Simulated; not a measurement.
MnSe: a prediction, then the measurements

These are results of an electronic-structure code, DFT PBE, scalar-relativistic, plane waves, PAW, not measurements.

Settings: cutoff 420 eV, Γ-centred mesh 14×14×14 on the computed 2-atom cell, Gaussian smearing of 0.10 eV; collinear spin from starting moments 4.6 0.11 μB.

Relaxed structure, symmetry kept:

```
Mn Se
1.0
     0.00000    2.69089    2.69089
     2.69089    0.00000    2.69089
     2.69089    2.69089    0.00000
Mn Se
1 1
Direct
  0.00000 0.00000 0.00000
  0.50000 0.50000 0.50000
```

| Item | Value |
| --- | --- |
| Space group | Fm-3m (No. 225) |
| Volume per atom | 19.48 Å³ |
| Formation energy from the elements' standard states (uncorrected) | -0.307 eV/atom |
| Kohn–Sham band gap | none (metal) |
| Density of states at the Fermi level | 0.97 states/eV per cell |
| Löwdin character within 0.5 eV of the Fermi level | Mn 3d 68 %, Se 4p 25 %, unprojected 5 % |
| Bulk modulus | 50 GPa |
| Its pressure derivative | 5.9 |
| Bader charges (e) | Mn (1 in the cell) 1.04, Se (1 in the cell) -1.04 |
| Total moment | 4.61 μB per cell |
| Site moments (μB; atoms counted from 1 over the whole cell) | Mn (atom 1) 4.18, Se (atom 2) 0.10 |

Only this magnetic start was tried.

**What was measured.**

A printed reference work, data compilation reports, for a bulk crystal of MnSe: lattice constant a 5.464 Å.

Measured lattice constant a of MnSe: 5.464 Å (a printed reference work, data compilation). This calculation gives 5.382 Å (-1.5 %). The calculation is for 0 K without zero-point motion. The calculated magnetic order may not be the real one, and cell, gap and energy hang on it, so these differences aren't the functional's alone.

Timing: 11 of the runs behind this (inputs of 2 to 29 atoms) took 9.8 to 96 s of wall time each (median 16 s), on 1 to 10 threads of Arm Neoverse V1 or Intel Xeon Platinum 8259CL (Skylake/Cascade Lake), where recorded. Of these: PBE single point (7 runs), 14 to 18 s each on one thread; PBE cell relaxation, 50 s on one thread. This isn't a like-for-like benchmark. Some hosts were shared, and the program was a development build.
